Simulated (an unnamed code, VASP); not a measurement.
This is a calculation of SnS2 for the unnamed code.

File input.yaml:

```yaml
crystal:
  lattice:
    - [3.7479406126, 0.0, 0.0]
    - [-1.8739703063, 3.2458117824, 0.0]
    - [0.0, 0.0, 12.5809502282]
  atoms:
    - { symbol: Sn, position: [0.6666666667, 0.3333333333, 0.12501007] }
    - { symbol: Sn, position: [0.3333333333, 0.6666666667, 0.62501007] }
    - { symbol: S, position: [0.0, 0.0, 0.50658781] }
    - { symbol: S, position: [0.0, 0.0, 0.00658781] }
    - { symbol: S, position: [0.3333333333, 0.6666666667, 0.24340412] }
    - { symbol: S, position: [0.6666666667, 0.3333333333, 0.74340412] }
hamiltonian:
  xc: pbesol
  pseudopotentials: { kind: paw }
kpoints:
  mp_grid: { grid: [8, 8, 3] }
scf:
  occupations: { method: fermi_dirac, width: 0.05 }
output:
  forces: true
  stress: true
  eigenvalues: true
```

Potentials or basis: unnamed-code PAW.

Run with:

```sh
$ dft run input.yaml --threads 1 --pin off --max-ram 3584MiB --backend cpu --events-out ev --progress --plain --runs-dir out
```

Set up the same calculation for VASP 6.6.1. Potentials there: VASP PAW PBE potentials, release 64 (Sn_d, S).

As run (the cutoff follows the program's own potentials):

File INCAR:

```
PREC     = Accurate       # precision mode
ENCUT    = 520            # plane-wave cutoff, eV
EDIFF    = 1E-7           # SCF threshold, eV
ISMEAR   = -1             # smearing method
SIGMA    = 0.05           # smearing width, eV
LREAL    = F              # projectors in reciprocal space
LASPH    = T              # aspherical terms in the spheres
NELM     = 80             # most SCF steps
ALGO     = Normal         # electronic algorithm
ISIF     = 2              # what is computed and relaxed
LWAVE    = F              # write WAVECAR
LCHARG   = F              # write CHGCAR
GGA      = PS             # functional
NBANDS   = 35             # bands
KPAR     = 2
```

Contents of KPOINTS:

```
Automatic mesh
0
Gamma
  8 8 3
```

Contents of POSCAR:

```
SnS2
1.0
    3.7479406126      0.0000000000      0.0000000000
   -1.8739703063      3.2458117824      0.0000000000
    0.0000000000      0.0000000000     12.5809502282
Sn S
2 4
Direct
    0.6666666667      0.3333333333      0.1250100700
    0.3333333333      0.6666666667      0.6250100700
    0.0000000000      0.0000000000      0.5065878100
    0.0000000000      0.0000000000      0.0065878100
    0.3333333333      0.6666666667      0.2434041200
    0.6666666667      0.3333333333      0.7434041200
```

Potentials or basis: VASP PAW PBE potentials, release 64 (Sn_d, S).

Run with:

```sh
$ cat potpaw_PBE.64/Sn_d/POTCAR potpaw_PBE.64/S/POTCAR > POTCAR
$ mpirun -np 2 vasp_std > vasp.out
```

Both were run:

|  | VASP | unnamed code | unnamed code less VASP |
| --- | --- | --- | --- |
| gap on the k mesh at the Fermi level (eV) | 1.22 | 1.21 | -0.008 |
| least direct gap on the mesh (eV) | 1.43 | 1.43 | 0.000 |
| pressure (GPa) | -4.3 | -4.3 | +0.06 |
| largest component of the traceless stress (GPa) | 0.99 | 0.97 | -0.016 |
| rms of the force components (eV/Å) | 0.221 | 0.221 | +0.0003 |

Atom by atom the forces differ by 0.000 eV/Å (rms over components).

Caveats: spin-orbit coupling is left out, which moves the levels of the heavy elements; this functional lacks dispersion, which binds the layers, so the pressure and a relaxed spacing across them are unreliable; the PAW data sets were made with another functional, which shifts forces and pressure a little (VASP); an odd mesh through Γ misses points on the zone boundary, where band edges often lie (VASP); odd divisions of the mesh miss points on the zone boundary, where band edges often lie, so the gap on the mesh can be too wide (unnamed code); the PAW data sets come from PBE, with cores solved anew for the run's functional, which leaves a small shift of forces and pressure (unnamed code).

Run times:

|  | unnamed code | VASP |
| --- | --- | --- |
| wall time | 7.5 s | not given |
| run on | 1 thread | 2 cores (one MPI rank each) |
| processor | Intel Xeon at 2.3 GHz | AMD EPYC 7R43 (Zen 3) |
| launch command | `dft run input.yaml --threads 1 --pin off --max-ram 3584MiB --backend cpu --events-out ev --progress --plain --runs-dir out` | `mpirun -np 2 vasp_std > vasp.out` |

Each time is that of a single run on a shared host, so it is rough. A time includes anything else that the run computed. The unnamed code was a development build.
